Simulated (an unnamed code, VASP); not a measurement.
## Ga36N37 (start site: N_i (6-fold void)) in two plane-wave programs

Aim: how closely do two programs agree when they are given the same cell, functional and k mesh? The cell is taken from a series of runs on this material, whose earlier steps may have relaxed, scaled, displaced or heated it; both programs get it as it stands.

Main program and level: unnamed code; plane waves, with VASP 6.6.1 beside it; r2SCAN.

### 1. The structure

The cell holds 73 atoms: 36 Ga and 37 N. Its edges and angles: a = 9.550 Å, b = 9.550 Å, c = 10.368 Å, α = 90.0°, β = 90.0°, γ = 120.0°. It derives from GaN (GaN (P6_3mc)). Nearest the centre at fractional (0.667, 0.667, 0.094): N73 at 0.08 Å, Ga20 at 1.89 Å, Ga36 at 1.89 Å, Ga32 at 1.96 Å, Ga17 at 2.24 Å, Ga33 at 2.24 Å, N54 at 2.35 Å, N70 at 2.35 Å.

Coordinates:

```xyz
73
Lattice="9.5498 0.0000 0.0000 -4.7749 8.2704 0.0000 0.0000 0.0000 10.3677" Properties=species:S:1:pos:R:3 pbc="T T T"
Ga    1.5840    0.9253    2.5503
Ga    0.0046    1.8362    5.2479
Ga    1.6094    0.9106    7.7736
Ga   -0.0108    1.8450    0.0072
Ga   -0.0807    3.6295    2.6789
Ga   -1.5874    4.6063    5.2547
Ga    0.0369    3.6892    7.8315
Ga   -1.5821    4.5824    0.0120
Ga   -1.6130    6.4237    2.5558
Ga   -3.2027    7.3493    5.1187
Ga   -1.5901    6.4458    7.7807
Ga   -3.1864    7.3535   10.3391
Ga    4.7745    0.9432    2.5559
Ga    3.1768    1.8571    5.1188
Ga    4.7660    0.9140    7.7806
Ga    3.1818    1.8409   10.3389
Ga    3.1994    3.8320    2.4516
Ga    1.5883    4.5988    5.1333
Ga    3.1922    3.6569    7.7044
Ga    1.7351    4.6727    0.0923
Ga    1.6407    6.4044    2.5259
Ga   -0.0125    7.3599    5.1417
Ga    1.5833    6.4385    7.7277
Ga   -0.0045    7.3549   10.3489
Ga    7.9574    1.0141    2.6781
Ga    6.3598    1.8309    5.2547
Ga    7.9662    0.8837    7.8314
Ga    6.3826    1.8389    0.0118
Ga    6.4936    3.6055    2.6968
Ga    4.7786    4.5940    5.1128
Ga    6.3508    3.6871    7.8167
Ga    4.6885    4.6471    0.0616
Ga    4.6473    6.3441    2.4509
Ga    3.1779    7.3544    5.1331
Ga    4.7964    6.4378    7.7034
Ga    3.1878    7.1904    0.0913
N     1.5758    0.9292    4.5154
N    -0.0099    1.8442    1.9652
N     1.5916    0.9202    9.7200
N     0.0083    1.8348    7.1866
N    -0.0382    3.6550    4.6287
N    -1.5792    4.5872    1.9636
N     0.0360    3.6941    9.7637
N    -1.5798    4.5987    7.1911
N    -1.6007    6.4209    4.5222
N    -3.2167    7.3427    1.9292
N    -1.5917    6.4328    9.7264
N    -3.1544    7.3644    7.0659
N     4.7821    0.9339    4.5221
N     3.1767    1.8725    1.9291
N     4.7764    0.9196    9.7263
N     3.1884    1.8090    7.0659
N     3.1764    3.6902    4.5058
N     1.3849    4.5209    2.1204
N     3.1859    3.5596    9.5749
N     1.5924    4.5937    7.0902
N     1.5737    6.4432    4.5364
N    -0.0145    7.3608    1.9399
N     1.5009    6.4843    9.6132
N    -0.0181    7.3635    7.0876
N     7.9577    0.9641    4.6282
N     6.3798    1.8355    1.9632
N     7.9601    0.8803    9.7637
N     6.3704    1.8289    7.1912
N     6.4166    3.6482    4.6449
N     5.0203    4.4564    2.1482
N     6.3552    3.6843    9.7530
N     4.7909    4.5877    7.0760
N     4.7589    6.4335    4.5057
N     3.1420    7.5691    2.1199
N     4.8769    6.4919    9.5737
N     3.1846    7.3546    7.0902
N     3.2571    5.4731    0.9796
```

### 2. The unnamed code: single point, r2SCAN

The unnamed code runs on its PAW soft_1 files.

A single point takes one fixed geometry, so differences don't come from the geometry; what else differs is listed under the comparison.

File input.yaml:

```yaml
crystal:
  checkpoint: "../qm3.relax.run"
  host: checkpoint
basis:
  ecutwfc: 500
  xc_grid: 2
hamiltonian:
  xc: r2scan
  pseudopotentials: { kind: paw, paw: { folder: soft_1 } }
kpoints:
  mp_grid: { grid: [2, 2, 2], shift: [0.5, 0.5, 0.5] }
scf:
  occupations: { method: fermi_dirac, width: 0.01 }
  max_iter: 60
output:
  forces: true
  eigenvalues: true
  charged_corrections: { defect_position: [0.666667, 0.666667, 0.09375] }
checkpoint:
  read: "../qm3.relax.run"
  write: "../qm3.point_neutral.run"
  compress: false
  write_wavefunctions: false
  write_every: 100000
magnetization:
  spin_polarized: true
  initial_magnetization: 1
  spin_locking: { lock_magnetization: hard }
```

The run is started by

```
$ dft run input.yaml --threads 32 --pin off --max-ram 56524MiB --backend cuda --events-out ev --progress --plain --runs-dir out --max-vram 78GiB
```

What it wrote:

```text
Warning: This run holds its total moment fixed (magnetization.spin_locking.lock_magnetization: hard) and mixes its density by anderson or broyden (scf.mixing.algorithm, typed or taken by auto). Slabs  [...]
[...]
crystal.checkpoint: the structure is that of <dir>, a `relax` run, at its step 10: its result, under r2scan at a charge of -3 e; 73 atoms read, 0 with a starting moment; this deck's charge is 0 e; no  [...]
Engine: dft, aarch64-unknown-linux-gnu
[...]
Pseudopotential: Ga, paw, valence charge 13, recommended cutoff 500 eV (meta_gga), soft_1/Ga.paw
Pseudopotential: N, paw, valence charge 5, recommended cutoff 500 eV (meta_gga), soft_1/N.paw
Functional definition: r2SCAN
[...]
Crystal: 73 atoms, lattice volume = 818.845 Å³
Basis set: ecut = 500 eV, 20899 PW (Γ), exchange–correlation on 144×144×160 points (8 copies of the dense FFT grid, shifted against one another)
[...]
Space group: P1 (ITA 1), of the structure as read, at distance tolerance 9.4e-5 Å
[...]
k-points: 4 of 8 (time reversal used)
[...]
Functional: x = r2scan, c = r2scan; τ floored in thin density (d = 2e-4 eV/Å³)
SCF iter   1: F=—  HF=-150740.429820 eV  |F-HF|=—  |Δ(HF+E_count)|=         —  Δρ=5.86e-2 (↑5.76e-2 ↓5.86e-2)  dr2=8.90e1  dr2_τ=2.57e0  dr2_m=1.24e-1  M=1.000 μB ∫|m|=1.049 μB  β_m=1.20  ethr=3.10e-3 [...]
preconditioner: auto → Resta (q_TF=auto, 2.627 Å⁻¹)  ε∞=4.4  [insulator: Δε(μ)=0.108 eV  Ē_g=17.863 eV  σ=0.010 eV  W_gap=0.52  n_scr=236 (ndim 8)  ℏωp=33.2 eV  f_vac=0.000  D(μ)=32.89/eV (n_scr^D=242 [...]
spin=Collinear: Resta preconditioning applied to the charge; magnetization (m = ρ↑ − ρ↓) channel mixes plain (no charge-response kernel on spin).
[...]
SCF 1 converged in 26 iterations: F = -150723.942073 eV  dr2 = 8.12e-8
[...]
SCF converged after 26 iterations
[...]
```

Run time: 6.6 s. Hardware: 1 × NVIDIA GB200 (shared by up to 2 runs) with 32 threads of Arm Neoverse V2, shared host; peak memory 1.7 GiB.

### 3. VASP: single point, r2SCAN

The same cell, functional, mesh and smearing now go to VASP, with its own data sets.

Lines of VASP's logs that name or quote its potential files are left out.

File INCAR:

```
SYSTEM = Ga36N37
PREC = Accurate
ENCUT = 580
EDIFF = 1E-06
NELM = 200
ISMEAR = -1
SIGMA = 0.01
LREAL = Auto
ALGO = Normal
METAGGA = R2SCAN
LASPH = .TRUE.
NBANDS = 378
ISPIN = 2
MAGMOM = -0 -0 -0 0 0.01 0 -0 -0 0 0 -0 0 -0 -0 0 -0 0 0 -0 0 -0 0 0 0 -0.01 0 0 0 0.01 0 0 0 -0 -0 0 0.01 -0 -0 -0 0 0.02 0.04 0 0 0 -0 0.01 0.03 -0 -0 -0 -0.03 0.01 0.16 -0.14 -0 -0 0 0.11 0.02 -0.02 -0.01 0.02 0 0.03 0.2 0.01 0 -0.01 -0.11 0.14 -0 0.32
LORBIT = 11
LWAVE = .FALSE.
LCHARG = .FALSE.
ISIF = 2
ISYM = 0
NUPDOWN = 1
GGA_COMPAT = .FALSE.
LMIXTAU = .TRUE.
```

File POSCAR:

```
Ga36N37
1.0
    9.5498178172      0.0000000000      0.0000000000
   -4.7749089086      8.2703848312      0.0000000000
    0.0000000000      0.0000000000     10.3676634614
Ga N
36 37
Direct
    0.2218015331      0.1118772166      0.2459844884
    0.1114944734      0.2220218838      0.5061796745
    0.2235849067      0.1101075242      0.7497957657
    0.1104132156      0.2230903298      0.0006978203
    0.2109753330      0.4388586529      0.2583906010
    0.1122636888      0.5569662970      0.5068335731
    0.2269035204      0.4460789653      0.7553732093
    0.1113725699      0.5540723551      0.0011571979
    0.2194593001      0.7767162888      0.2465190435
    0.1089435127      0.8886280562      0.4937147336
    0.2231831899      0.7793850077      0.7504769120
    0.1109072919      0.8891331557      0.9972405881
    0.5569795769      0.1140474108      0.2465257681
    0.4449357991      0.2245502597      0.4937266504
    0.5543222569      0.1105119321      0.7504663230
    0.4444774166      0.2225886638      0.9972260803
    0.5666916450      0.4633346850      0.2364674728
    0.4443490828      0.5560560194      0.4951306501
    0.5553517205      0.4421681127      0.7431187666
    0.4641828968      0.5649910700      0.0089016815
    0.5589991504      0.7743809284      0.2436337581
    0.4436443212      0.8899116207      0.4959319824
    0.5550473338      0.7785047163      0.7453697936
    0.4441846746      0.8893070878      0.9981910813
    0.8945681915      0.1226231059      0.2583172995
    0.7766476735      0.2213786622      0.5068339237
    0.8876035444      0.1068525001      0.7553647655
    0.7795230044      0.2223429288      0.0011378124
    0.8979450156      0.4359481020      0.2601137212
    0.7781285914      0.5554806478      0.4931447021
    0.8879274249      0.4458139906      0.7539486701
    0.7719011939      0.5618969848      0.0059373806
    0.8701828723      0.7670894537      0.2364032543
    0.7773933831      0.8892439370      0.4951032291
    0.8914618646      0.7784210485      0.7430261030
    0.7685098609      0.8694116284      0.0088057438
    0.2211906611      0.1123567015      0.4355246921
    0.1104604263      0.2229861303      0.1895530381
    0.2223003037      0.1112699050      0.9375336298
    0.1117955093      0.2218543878      0.6931769066
    0.2169669588      0.4419378424      0.4464546019
    0.1119586389      0.5546558594      0.1893921081
    0.2270995257      0.4466631916      0.9417443556
    0.1125915239      0.5560431609      0.6936099848
    0.2205735521      0.7763758697      0.4361852311
    0.1070750789      0.8878247014      0.1860792219
    0.2222305982      0.7778162939      0.9381439172
    0.1149197407      0.8904594048      0.6815277699
    0.5572173632      0.1129194960      0.4361770902
    0.4458570316      0.2264148073      0.1860650333
    0.5557547350      0.1111922942      0.9381388915
    0.4432392019      0.2187337391      0.6815352505
    0.5557154755      0.4462003779      0.4346000676
    0.4183353548      0.5466417041      0.2045160496
    0.5488067881      0.4304024302      0.9235328534
    0.4444653156      0.5554432563      0.6838773832
    0.5543225434      0.7790734925      0.4375547744
    0.4434895903      0.8900228414      0.1871072632
    0.5491856356      0.7840363122      0.9272278743
    0.4432779001      0.8903422955      0.6836241897
    0.8915719156      0.1165721806      0.4464067988
    0.7790261635      0.2219340313      0.1893572881
    0.8867564334      0.1064388046      0.9417441302
    0.7776363572      0.2211382501      0.6936226981
    0.8924665596      0.4411113257      0.4480185261
    0.7951148051      0.5388369712      0.2072044663
    0.8882198568      0.4454774045      0.9407177155
    0.7790300999      0.5547104710      0.6825029242
    0.8872663407      0.7778919571      0.4345920806
    0.7866186814      0.9152073386      0.2044741342
    0.9031558144      0.7849552548      0.9234188805
    0.7781007351      0.8892656783      0.6838787585
    0.6719476049      0.6617686374      0.0944878533
```

File KPOINTS:

```
Points of the shifted mesh
8
Reciprocal
 0.2500000000  0.2500000000  0.2500000000 1
 0.2500000000  0.2500000000  0.7500000000 1
 0.2500000000  0.7500000000  0.2500000000 1
 0.2500000000  0.7500000000  0.7500000000 1
 0.7500000000  0.2500000000  0.2500000000 1
 0.7500000000  0.2500000000  0.7500000000 1
 0.7500000000  0.7500000000  0.2500000000 1
 0.7500000000  0.7500000000  0.7500000000 1
```

PAW data sets: Ga_d and N (PBE family, release 64).

The run is started by

```
$ export OMP_NUM_THREADS=3
$ mpirun -np 1 vasp_std
```

What it wrote:

```text
[banner, memory and clock lines left out]
running    1 mpi-ranks, on    1 nodes
[...]
Offloading initialized ...    1 GPUs detected
[...]
|                                                                             |
|               ----> ADVICE to this user running VASP <----                  |
|                                                                             |
|     You enforced a specific xc type in the INCAR file but a different       |
|     [... a line on the potential file left out ...]
|     I HOPE YOU KNOW WHAT YOU ARE DOING!                                     |
|                                                                             |

 LDA part: xc-table for (None), standard interpolation
 POSCAR, INCAR and KPOINTS ok, starting setup
[...]
entering main loop
       N       E                     dE             d eps       ncg     rms          rms(c)
DAV:   1     0.135526112388E+05    0.13553E+05   -0.24612E+05 12128   0.355E+03
DAV:   2     0.274158870659E+04   -0.10811E+05   -0.10342E+05 12096   0.103E+03
DAV:   3    -0.412508646544E+03   -0.31541E+04   -0.29758E+04 14144   0.360E+02
DAV:   4    -0.898860892530E+03   -0.48635E+03   -0.47168E+03 12944   0.139E+02
[...]
DAV:  23    -0.787067419373E+03    0.11180E-05   -0.63509E-06 10840   0.962E-03    0.194E-03
DAV:  24    -0.787067418042E+03    0.13311E-05   -0.10624E-06  7080   0.808E-03    0.151E-03
DAV:  25    -0.787067418932E+03   -0.88945E-06   -0.23385E-07  6936   0.397E-03
   1 F= -.78706742E+03 E0= -.78706736E+03  d E =-.121541E-03  mag=     1.0000
```

Parts of OUTCAR (step 3):

```text
  FREE ENERGIE OF THE ION-ELECTRON SYSTEM (eV)
  ---------------------------------------------------
  free  energy   TOTEN  =      -787.0674189318 eV

  energy  without entropy=     -787.0672973903  energy(sigma->0) =     -787.06735816

 magnetization (x)
# of ion       s       p       d       tot
------------------------------------------
    1       -0.000   0.000  -0.000  -0.000
    2        0.000  -0.000  -0.000   0.000
    3        0.000   0.000  -0.000   0.000
    4       -0.000  -0.000   0.000  -0.000
    5       -0.000   0.023   0.012   0.035
    6       -0.001   0.001   0.002   0.002
    7       -0.000  -0.000  -0.000  -0.000
    8       -0.000  -0.001  -0.000  -0.001
    9       -0.000  -0.001   0.001  -0.000
   10       -0.000   0.001   0.001   0.002
   11       -0.000  -0.001   0.000  -0.001
   12       -0.001   0.000   0.004   0.003
   13        0.000   0.000  -0.000   0.000
[...]
--------------------------------------------------
tot          0.001   0.757   0.085   0.843

[... 1 further part left out ...]
```

The run ends at a pressure of 3.66 GPa, with forces up to 3.4 eV/Å.

### 4. Side by side

Known differences besides the potentials themselves: VASP starts from the moments at which the unnamed code ended; VASP keeps PBE cores, the unnamed code makes them for the functional; the cutoff is 500 eV in the unnamed code and 580 eV in VASP (PREC = Accurate, projectors in real space); site moments are counted in spheres of each program's own size. Total energies have different zeros and are not compared.

The two programs side by side:

| quantity | unnamed code | VASP | difference |
| --- | --- | --- | --- |
| total moment, fixed by the input (μB) | 1.00 | 1.00 | 0.00 |
| moment on N73 (μB) | 0.32 | 0.30 | +0.02 |
| moment on N66 (μB) | 0.20 | 0.20 | 0.00 |
| moment on N54 (μB) | 0.17 | 0.16 | 0.00 |
| moment on N71 (μB) | 0.14 | 0.14 | +0.01 |
| moment on N55 (μB) | -0.14 | -0.13 | -0.01 |
| moment on N70 (μB) | -0.11 | -0.11 | 0.00 |
| moment on N59 (μB) | 0.11 | 0.10 | +0.01 |

Forces on 8 of the 73 atoms, those with the largest forces and the largest differences (eV/Å; atoms numbered as in POSCAR):

| atom | unnamed code x, y, z | VASP x, y, z |
| --- | --- | --- |
| Ga17 | -0.314, -2.347, 2.023 | -0.317, -2.367, 2.058 |
| Ga20 | -2.473, -1.259, -1.551 | -2.522, -1.296, -1.573 |
| Ga32 | 2.385, -1.398, -1.767 | 2.442, -1.436, -1.796 |
| Ga33 | 1.855, 1.444, 2.025 | 1.862, 1.463, 2.056 |
| Ga36 | -0.173, 2.803, -1.508 | -0.168, 2.864, -1.535 |
| N54 | 2.267, 1.221, -1.463 | 2.278, 1.225, -1.488 |
| N66 | -2.437, 1.395, -1.583 | -2.447, 1.400, -1.619 |
| N73 | 0.097, -0.084, 0.610 | 0.081, -0.073, 0.674 |

The forces differ by 15 meV/Å r.m.s., which is 2.0 % of the r.m.s. force of 0.733 eV/Å (both taken over all components).

### 5. What came out

```json
{
 "r.m.s. force difference (single point, r2SCAN)": "2.0 % of the r.m.s. force"
}
```

The r.m.s. force difference is 2.0 % of the r.m.s. force (single point, r2SCAN), within the 3 % picked in this series as the mark of a large difference. Such differences can come from data sets, numerical settings and the points named under the comparisons, not from the functional's error against experiment.

[Lines on the potential files, build, host, timing and source positions are cut from VASP's logs without a mark.]

[Logs are printed without paths, hosts, clocks, repeated set-up lines and the standing remarks that a program may print on its own settings, such as how far it seeks lower states.]

[Hosts, paths, dates, database ids (printed as entryN), source tags and the programs' standing remarks are cut or masked in the printed files.]

[VASP runs that did not converge can be left out without a line of their own.]
